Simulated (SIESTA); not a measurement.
Runs of SIESTA 5.4.2 on CuPd (Skaergaardite). The structure is cubic, space group Pm-3m (No. 221). Conventional cell: a = 2.988 Å, b = 2.988 Å, c = 2.988 Å, α = 90.00°, β = 90.00°, γ = 90.00°. Pd (site symmetry m-3m) has 8 Cu at 2.59 Å as nearest neighbours. Around Cu (site symmetry m-3m) lie 8 Pd at 2.59 Å. 

```tsv
level	potentials or basis	gap on the mesh (eV)	pressure (GPa)	relaxed volume (Å³/atom)
AM05	PseudoDojo 0.4 standard (PBEsol files), DZP (energy shift 0.003 Ry; two zetas on semicore shells)	none	0.0	12.81
PBEsol	PseudoDojo 0.4 standard (PBEsol files), DZP (energy shift 0.003 Ry; two zetas on semicore shells)	none	0.1	13.00
LDA	PseudoDojo 0.4 standard (LDA files), DZP (energy shift 0.003 Ry; two zetas on semicore shells)	none	0.0	(b)
WC	PseudoDojo 0.4 standard (PBEsol files), DZP (energy shift 0.003 Ry; two zetas on semicore shells)	none	-0.1	13.09
revPBE	PseudoDojo 0.4 standard (PBE files), DZP (energy shift 0.003 Ry; two zetas on semicore shells)	none	0.0	14.06
PW91	PseudoDojo 0.4 standard (PBE files), DZP (energy shift 0.003 Ry; two zetas on semicore shells)	none	0.0	13.71
BLYP	PseudoDojo 0.4 standard (PBE files), DZP (energy shift 0.003 Ry; two zetas on semicore shells)	none	0.1	(c)
RPBE	PseudoDojo 0.4 standard (PBE files), DZP (energy shift 0.003 Ry; two zetas on semicore shells)	none	0.0	(a)
```

Alike in all rows: task relaxation of cell and atoms; no spin polarisation; cell relaxed; k mesh 5 × 5 × 5; smearing fermi-dirac 0.05 eV; grid cutoff 800 Ry; energy shift 0.003 Ry; the mesh is coarse, so values aren't converged.

Problem. Estimate the missing entries.

Solution. (a) 14.21; (b) 12.59; (c) 14.59.

Caveats: all runs use coarse meshes; short orbitals over semicore shells can move pressures by several GPa; the basis of atomic orbitals isn't converged, which shifts pressures, moduli and gaps; the potentials were made for another functional, which shifts forces and pressure (some runs).

A k mesh can miss the band edges, and the runs leave out spin-orbit coupling on Pd.

A gap of «none» marks a metal or a gap under the smearing width.

Runs at the PBE level aren't shown here.

Cost: 8 timed runs behind this (inputs of 2 atoms) took 2 to 9.5 min of wall time each (median 2.7 min), on one thread of Arm Neoverse V2. Of these: PW91 cell relaxation, 2 min; BLYP cell relaxation, 2.5 min; revPBE cell relaxation, 2.6 min; RPBE cell relaxation, 2.7 min; LDA cell relaxation, 3.5 min; AM05 cell relaxation, 9.5 min. Launch command of the longest: `siesta < CuPd.fdf > CuPd.out 2>&1`. The times give a sense of scale, and aren't a controlled comparison. The hosts were shared with other jobs, which can slow a run.
